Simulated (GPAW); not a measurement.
Runs of GPAW 26.7.0 on KBr. It takes space group Fm-3m (No. 225, cubic). Conventional cell: a = 6.600 Å, b = 6.600 Å, c = 6.600 Å, α = 90.00°, β = 90.00°, γ = 90.00°. Br (site symmetry m-3m) is surrounded by 6 K at 3.30 Å. Around K (site symmetry m-3m) lie 6 Br at 3.30 Å. 

```tsv
task	level	potentials or basis	cell	eigensolver	gap on the mesh (eV)	pressure (GPa)	relaxed volume (Å³/atom)
relaxation of cell and atoms	PBEsol	PAW data sets generated in the run's folder for this functional, pw	relaxed	-	4.35	0.0	35.06
relaxation of cell and atoms	PBE	GPAW PAW data sets (gpaw-data 1.2.1), pw	relaxed	-	(d)	0.0	37.54
relaxation of the atoms	PBE	GPAW PAW data sets (gpaw-data 1.2.1), pw	atoms relaxed	-	(b)	-	-
relaxation of cell and atoms	RPBE	the program's PAW data sets (release 1.2.1) made for this functional, pw	relaxed	-	4.41	0.0	(c)
relaxation of cell and atoms	LDA	the program's PAW data sets (release 1.2.1) made for this functional, pw	relaxed	-	4.32	-0.1	32.40
relaxation of cell and atoms	BLYP	PAW data sets generated in the run's folder for this functional, pw	relaxed	davidson	(a)	0.0	39.45
relaxation of cell and atoms	revPBE	the program's PAW data sets (release 1.2.1) made for this functional, pw	relaxed	-	4.42	0.0	40.76
```

Alike in all rows: no spin polarisation; k mesh 7 × 7 × 7; cutoff (eV) 600; smearing fermi-dirac 0.05 eV.

**Question.** Estimate the missing entries.

**Answer.** (a) 4.19; (b) 4.44; (c) 41.31; (d) 4.33.

Caveats: the real-space grid changes only in steps as the cell moves; an odd mesh through Γ misses points on the zone boundary, where band edges often lie (some runs); the density grid can change from cell to cell, which puts small steps into energies and stress (some runs); the relaxation stopped at its first step, so nothing moved (some runs).

A k mesh can miss the band edges, and the runs leave out spin-orbit coupling on Br.

Wall time of the runs with 2 atoms in the input: PBE relaxation, 12 s; PBE cell relaxation, 33 s; PBEsol cell relaxation, 33 s; LDA cell relaxation, 40 s; BLYP cell relaxation, 42 s; revPBE cell relaxation, 46 s; RPBE cell relaxation, 47 s. They ran on one thread of Arm Neoverse V2. This isn't a like-for-like benchmark. The hosts were shared with other jobs, which can slow a run.
